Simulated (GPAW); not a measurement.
Crystal: ZnS.

```xyz
2
Lattice="0.0000 2.7020 2.7020 2.7020 0.0000 2.7020 2.7020 2.7020 0.0000" Properties=species:S:1:pos:R:3 pbc="T T T"
Zn    4.0530    4.0530    4.0530
S     0.0000    0.0000    0.0000
```

| Item | Value |
| --- | --- |
| Program | GPAW 26.7.0 |
| Task | relaxation of cell and atoms |
| Functional | RPBE |
| Dispersion | D3(BJ) |
| Potentials or basis | the program's PAW data sets (release 1.2.1) made for this functional |
| Cutoff | 600 eV |
| Basis | pw |
| k mesh | 9 × 9 × 9 |
| Occupations | fermi-dirac, width 0.05 eV |
| Spin | no spin polarisation |

At the start: pressure -5.7 GPa; volume 19.73 Å³/atom.

Problem. Where does the relaxation end?

Solution. Over 4 steps the energy falls by 28.1 meV/atom and the volume is 18.23 Å³/atom (-7.6 %); space group F-43m (No. 216, to 0.05 Å).

Step by step:
```tsv
step	energy change (eV)	largest force (eV/Å)	pressure (GPa)	volume (Å³)
1	0.0000	0.0000	-5.69	39.45
2	-0.0190	0.0000	-4.76	38.87
3	-0.0557	0.0000	0.53	36.22
4	-0.0561	0.0000	-0.04	36.46
```

Final structure:
```
Zn S
1.0
     0.00000    2.63180    2.63180
     2.63180    0.00000    2.63180
     2.63180    2.63180    0.00000
Zn S
1 1
Direct
  0.75000 0.75000 0.75000
  0.00000 0.00000 0.00000
```

Caveat: the real-space grid changes only in steps as the cell moves.

Time and hardware: the RPBE+D3(BJ) cell relaxation behind this (2 atoms in its input) needed 61 s (wall time) on one thread of Arm Neoverse V2. The host was shared, so the time is rough.
